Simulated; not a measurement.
Structure from Materials Project entry mp-2052 (possibly hypothetical), not relaxed further. The listed cell was then made from it by scaling, straining or moving an atom.

ScAs: DFT, PBEsol, all-electron LAPW, scalar-relativistic. What sets it apart from a plain run of this crystal: volume scaled by 1.06.

Command: `dft run input.yaml --threads 1 --pin off --max-ram 2048MiB --backend cpu --events-out ev --progress --plain --runs-dir out` The run took about 5.5 s on 1 thread of a shared machine.

```yaml
crystal:
  lattice:
    - [0.0, 2.7948886333, 2.7948886333]
    - [2.7948886333, 0.0, 2.7948886333]
    - [2.7948886333, 2.7948886333, 0.0]
  atoms:
    - { symbol: Sc, position: [0.0, 0.0, 0.0] }
    - { symbol: As, position: [0.5, 0.5, 0.5] }
kpoints:
  mp_grid: { grid: [10, 10, 10] }
scf:
  occupations: { method: fermi_dirac, width: 0.05 }
hamiltonian:
  xc: pbesol
  pseudopotentials: { kind: all_electron, lapw: { basis_error: 0.0005 } }
output:
  forces: true
  stress: true
  eigenvalues: true
```

Output (standing set-up lines are left out):

```
LAPW: plane waves up to 7.929 Å⁻¹, error target 5.0e-4 eV per atom; small_component_spin mean_spin; Sc in spheres of 1.406 Å, 11 of its electrons in bands, Dirac shells []; As in spheres of 1.389 Å, 23 of its electrons in bands, Dirac shells []
Crystal: 2 atoms, lattice volume = 43.664 Å³
Basis set: ecut = 239.5049882521948 eV, 339 PW (Γ), exchange–correlation at level 2
iter 1 solved again at ethr=2.60e-3 eV; its pass at ethr=1.00e-1 eV (dr2=8.84e-1 eV) is discarded
SCF iter   1: F=—  HF=-82254.997933 eV  |F-HF|=—  |Δ(HF+E_count)|=         —  Δρ=3.24e-2  dr2=8.85e-1  ethr=2.60e-3  ⟨swp⟩=2.0  Hψ=6496  notcnv=0
preconditioner: auto → none  [insulator: Δε(μ)=0.338 eV  Ē_g=7.285 eV  σ=0.050 eV  W_gap=0.66  n_scr=14 (ndim 8)  ℏωp=15.9 eV  f_vac=0.000  D(μ)=0.19/eV (n_scr^D=0)  ε∞_Penn≈5.8]
SCF iter   2: F=—  HF=-82254.852032 eV  |F-HF|=—  |Δ(HF+E_count)|=   1.46e-1  Δρ=1.71e-2  dr2=2.30e-1  ethr=2.60e-3  ⟨swp⟩=3.0  Hψ=3411  notcnv=0
SCF iter   3: F=—  HF=-82254.697055 eV  |F-HF|=—  |Δ(HF+E_count)|=   1.55e-1  Δρ=7.41e-3  dr2=3.52e-2  ethr=6.77e-4  ⟨swp⟩=2.7  Hψ=3267  notcnv=0
iter 4 solved again at ethr=1.77e-6 eV; its pass at ethr=1.04e-4 eV (dr2=6.00e-4 eV) is discarded
SCF iter   4: F=—  HF=-82254.694706 eV  |F-HF|=—  |Δ(HF+E_count)|=         —  Δρ=1.34e-3  dr2=6.04e-4  ethr=1.77e-6  ⟨swp⟩=2.0  Hψ=5235  notcnv=0
the basis was enlarged: its passes take 121.4 KiB over the memory plan, 1 of 1 planned eigensolver slots
SCF iter   5: F=—  HF=-82254.694482 eV  |F-HF|=—  |Δ(HF+E_count)|=   2.24e-4  Δρ=4.05e-4  dr2=1.06e-4  ethr=1.77e-6  ⟨swp⟩=2.0  Hψ=3048  notcnv=0
SCF iter   6: F=—  HF=-82254.694408 eV  |F-HF|=—  |Δ(HF+E_count)|=   7.44e-5  Δρ=3.70e-5  dr2=4.80e-7  ethr=3.12e-7  ⟨swp⟩=2.2  Hψ=3068  notcnv=0
SCF iter   7: F=—  HF=-82254.694407 eV  |F-HF|=—  |Δ(HF+E_count)|=   6.41e-7  Δρ=2.36e-5  dr2=4.79e-7  ethr=1.41e-9  ⟨swp⟩=3.0  Hψ=3187  notcnv=0
SCF iter   8: F=-82254.694407 eV  HF=-82254.694407 eV  |F-HF|=3.73e-8  |Δ(HF+E_count)|=   2.99e-7  Δρ=4.56e-6  dr2=1.79e-8  ethr=1.41e-9  ⟨swp⟩=2.0  Hψ=3048  notcnv=0
SCF 1 converged in 8 iterations: F = -82254.694407 eV  dr2 = 1.79e-8
SCF converged after 8 iterations
Free energy (F): -82254.694407 eV
Harris-Foulkes:  -82254.694407 eV  (|F-HF|=3.73e-8)
Internal energy: -82254.691003 eV  (E = F + TS)
E sigma→0 (E₀):  -82254.692705 eV
Entropy (-TS):   -0.003404 eV (-1.702 meV/atom)
Fermi energy:    10.581722 eV
--- Per-component energies (eV) ---
  E_band       = -1422.621867
  E_kinetic    = 83792.005628
  E_xc         = -3277.223198
  E_electrostatic = -162769.473433  (all electrons and nuclei)
  E_smearing   = -0.003404  (= −TS)
  E_closure    = 0.000000  (closes the sum)
  E_atoms      = -82241.931618  (free atoms, spherical and without spin; not in F)
  Σ components = -82254.694407   (vs F -82254.694407, Δ=0.00e0)
  Basis errors (estimates in eV, not in F): energy 1.4e-4 per atom: plane waves 1.2e-4 (6.5e-5 summed), levels above the bands 2.9e-16, relativity 5.8e-9, radial functions 1.9e-5, core shells 3.4e-7; eigenvalues (radial functions only) 7.9e-7; not estimated: angular momenta, meshes, grids; target (lapw.basis_error) 5.0e-4; muffin-tin radii Sc 1.406 Å, As 1.389 Å
--- Forces (eV/Å), atoms counted from 1 ---
  atom   1  Sc     0.00000000    -0.00000000    -0.00000000
  atom   2  As    -0.00000000    -0.00000000     0.00000000
  max |Σ_I F_I| component: 3.04e-31 eV/Å
--- Stress (GPa, compression-positive) ---
       -7.454531       0.000000      -0.000000
        0.000000      -7.454531      -0.000000
       -0.000000      -0.000000      -7.454531
  P = ⅓ Tr σ = -7.4545 GPa (-74.545 kbar)
--- Band table (eV; the first three rows and the last of 47) ---
  k-point 0: bands = ["-173.2727", "-116.8330", "-116.8330", "-116.8330", "-39.0551", "-24.0958", "-24.0958", "-24.0816", "-24.0816", "-24.0816", "-17.7302", "-17.7302", "-17.7302", "-0.8258", "11.3436", "11.3436", "11.3436", "11.4877", "11.4877", "11.4877", "11.8751"]
  k-point 1: bands = ["-173.2727", "-116.8330", "-116.8330", "-116.8330", "-39.0546", "-24.0960", "-24.0960", "-24.0816", "-24.0815", "-24.0815", "-17.7370", "-17.7305", "-17.7305", "-0.7182", "10.1868", "10.5698", "10.5698", "11.6430", "11.6430", "11.9401", "12.7078"]
  k-point 2: bands = ["-173.2727", "-116.8330", "-116.8330", "-116.8330", "-39.0533", "-24.0965", "-24.0965", "-24.0815", "-24.0812", "-24.0812", "-17.7548", "-17.7312", "-17.7312", "-0.4138", "8.6875", "9.7840", "9.7840", "11.9154", "11.9154", "12.1512", "13.8198"]
  k-point 46: bands = ["-173.2727", "-116.8330", "-116.8330", "-116.8330", "-39.0484", "-24.0964", "-24.0951", "-24.0814", "-24.0805", "-24.0795", "-17.7774", "-17.7665", "-17.7533", "0.7281", "7.4081", "7.9635", "8.2952", "12.1571", "12.8814", "13.0545", "13.2102"]
```
